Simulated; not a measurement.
# AlNi on a mismatched substrate

Method: DFT r2SCAN, scalar-relativistic, plane waves, PAW. Run with 500 eV cutoff, 18×18×18 k-mesh, Gaussian smearing of 0.10 eV, no spin polarisation.

The relaxed crystal:

```xyz
2
Lattice="2.8599 0.0000 0.0000 0.0000 2.8599 0.0000 0.0000 0.0000 2.8700" Properties=species:S:1:pos:R:3 pbc="T T T"
Al    0.0000    0.0000    0.0000
Ni    1.4300    1.4300    1.4350
```

The a-b plane is strained alike in both directions, as on a substrate, while c and the atoms relax within the symmetry that the strain leaves. Stress is positive in compression; energies are free energies at the smearing used, per atom. In a metal the modulus and the response of c depend on the k mesh and the smearing, and in simple metals such as Al they can be off by tens of per cent.

| strain (%) | c (Å) | σ in plane (GPa) | ΔE (meV/atom) |
| --- | --- | --- | --- |
| -3.0 | 2.9953 | 5.47 | 12.58 |
| -2.0 | 2.9485 | 3.83 | 5.64 |
| -1.0 | 2.9084 | 1.86 | 1.48 |
| +0.0 | 2.8700 | 0.07 | 0.00 |
| +1.0 | 2.8319 | -1.68 | 1.01 |
| +2.0 | 2.8029 | -3.92 | 5.11 |
| +3.0 | 2.7730 | -5.83 | 12.24 |

**Question.** Get the biaxial modulus twice, from the stresses and from the energies of the innermost pair.

**Answer.** From stress: M = −Δσ/Δε = (1.86 − (-1.68)) / 0.020 = 177 GPa. Two in-plane directions each store σε/2, so the energy density is Mε²: M = (mean ΔE)/(V ε²) = 1.25 meV / (11.737 Å³ × 0.010²) × 0.16022 GPa Å³/meV = 170 GPa. The two differ by 4 %: energies of a few meV carry noise.

**Question.** How well does Mε², with M from the stresses, predict the outermost points?

**Answer.** 11.7 meV predicted against 12.6 computed at -3.0 %; 11.7 meV predicted against 12.2 computed at +3.0 %. The departures hold terms beyond second order and the noise of the energies.

**Question.** How does c respond, and up to what thickness can a film with 1 % or 2 % misfit stay coherent on a thick substrate?

**Answer.** c answers with ε_c = −1.33 ε. In an isotropic solid that ratio is 2ν/(1 − ν), so ν = r/(2 + r) = 0.40. A film of thickness h stores Mε²h per area, 17.7 mJ/m² per nm at 1 %. The Matthews–Blakeslee balance for pure edge misfit dislocations, h = b/(8πf(1 + ν)) × (ln(h/b) + 1), with b taken as the in-plane vector a = 2.86 Å, solved by iteration, gives 2.6 nm at f = 1 % and 0.8 nm at 2 %. This is an isotropic estimate in which the moduli cancel; the real Burgers vector, glide system, anisotropy and slow kinetics can shift it by a factor of a few, mostly upward.

Wall times with 2 atoms in the input, where recorded: r2SCAN single point, 14 s on one thread of Intel Xeon 6975P-C (Granite Rapids); r2SCAN cell relaxation (6 runs), 98 s to 2.4 min each on one thread of Intel Xeon at 2.7 GHz. Launch command: `dft run input.yaml --threads 1 --pin off --max-ram 2560MiB --backend cpu --events-out ev --progress --plain --runs-dir out`. This isn't a like-for-like benchmark. The hosts were shared with other jobs. The program was a development build.
